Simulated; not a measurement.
Density of states of VSe (P6_3/mmc, a = 3.758 Å, b = 3.758 Å, c = 5.820 Å, α = 90.00°, β = 90.00°, γ = 120.00°), in states per eV and primitive cell, averaged over bins of 0.5 eV. Level of theory: DFT PBE, scalar-relativistic, plane waves, PAW.

Cutoff 420 eV; k points 12×12×8 on the computed 4-atom cell (Γ-centred); Gaussian smearing, width 0.10 eV; collinear spin from starting moments 2.14 2.14 0 0 μB.

The cell is relaxed at this level. The states (both spins) are summed by tetrahedra on a 18×18×12 mesh at the self-consistent density. Energies are bin centres; the table starts no lower than −8 eV and ends at 6 eV, or lower where the solved bands end.

It is a metal at this level.

```csv
E − E_F (eV),total,V 3d up,V 3d down,Se 4p up,Se 4p down,V 4s up,V 4s down
-7.00,0.52,0.06,0.00,0.36,0.01,0.08,0.00
-6.50,2.50,0.18,0.08,1.19,0.67,0.19,0.12
-6.00,2.75,0.16,0.15,0.81,1.30,0.09,0.16
-5.50,1.72,0.11,0.11,0.54,0.78,0.05,0.06
-5.00,2.09,0.22,0.09,0.97,0.66,0.05,0.04
-4.50,4.35,0.73,0.22,1.92,1.29,0.04,0.04
-4.00,5.91,0.79,0.64,1.93,2.38,0.01,0.03
-3.50,2.86,0.29,0.45,0.53,1.53,0.00,0.01
-3.00,0.91,0.12,0.14,0.17,0.47,0.00,0.00
-2.50,0.51,0.20,0.05,0.05,0.19,0.00,0.00
-2.00,0.89,0.73,0.01,0.06,0.05,0.01,0.00
-1.50,1.38,1.26,0.00,0.06,0.00,0.01,0.00
-1.00,2.82,2.21,0.34,0.12,0.02,0.02,0.01
-0.50,5.21,4.13,0.61,0.27,0.04,0.04,0.01
0.00,2.99,2.06,0.63,0.13,0.03,0.05,0.01
0.50,3.55,1.75,1.30,0.18,0.04,0.04,0.01
1.00,4.96,1.63,2.46,0.30,0.10,0.04,0.05
1.50,5.76,1.06,3.72,0.37,0.15,0.04,0.07
2.00,4.94,0.97,2.88,0.50,0.18,0.04,0.08
2.50,4.08,0.51,2.59,0.31,0.32,0.04,0.06
3.00,2.32,0.02,1.52,0.02,0.45,0.06,0.04
3.50,1.52,0.02,0.73,0.04,0.28,0.11,0.08
4.00,0.94,0.05,0.06,0.07,0.04,0.24,0.08
4.50,1.47,0.07,0.06,0.11,0.05,0.38,0.13
```

The columns after the total are the main Löwdin projections on the occupied valence shells of the potentials; 2 others are left out. The rest of the total lies in those, in shells that are empty in the free atom, which aren't projected, and between the atoms.

The run saw a state lower than the one given here. Moments started parallel, and an antiferromagnetic order may lie lower.

Only this magnetic start was tried.

Cost: 1 run of about 4.1 core-minutes, on Intel Xeon Processor @ 2.50GHz (Skylake/Cascade Lake) (shared hosts).